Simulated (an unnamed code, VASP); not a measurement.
## CdSe: VASP and the unnamed code over several settings

```
Cd Se
1.0
     0.00000    2.93032    2.93032
     2.93032    0.00000    2.93032
     2.93032    2.93032    0.00000
Cd Se
1 1
Direct
  0.00000 0.00000 0.00000
  0.50000 0.50000 0.50000
```

Measurements of this composition are mostly on another form, of space group No. 186.

Single points on this cell with VASP 6.6.1 and the unnamed code. Each row is one pair of runs. Alike in all rows: spin: off; k mesh: 8 × 8 × 8; smearing: fermi-dirac, width 0.05 eV.

```tsv
level	VASP's potentials, cutoff	unnamed code's potentials, cutoff	gap on the k mesh at the Fermi level (eV), VASP	gap on the k mesh at the Fermi level (eV), the unnamed code	pressure (GPa), VASP	pressure (GPa), the unnamed code
LDA	VASP PAW LDA potentials, release 64 (Cd, Se), 520 eV	unnamed-code PAW, 420 eV	none	none	-8.1	-8.4
PBEsol	VASP PAW PBE potentials, release 64 (Cd, Se), 520 eV	unnamed-code PAW, 420 eV	none	?	-6.2	?
r2SCAN	VASP PAW PBE potentials, release 64 (Cd, Se), 520 eV	unnamed-code PAW, 500 eV	none	none	-4.9	-5.1
```

Fill in what the unnamed code gave in row 2.

gap on the k mesh at the Fermi level (eV): none; pressure (GPa): -6.4.

A gap of «none» marks a metal or a gap that the smearing closes.

Caveats: the PAW data sets were made with another functional, which shifts forces and pressure a little (VASP); the PAW data sets come from PBE, with cores solved anew for the run's functional, which leaves a small shift of forces and pressure (unnamed code).

Wall times: LDA single point in the unnamed code, 0.67 s on 2 threads; r2SCAN single point in the unnamed code, 1.6 s on 2 threads. Between them, the runs used 1 to 2 threads of various Intel Xeon processors. The hosts were shared, and the unnamed code was a development build.
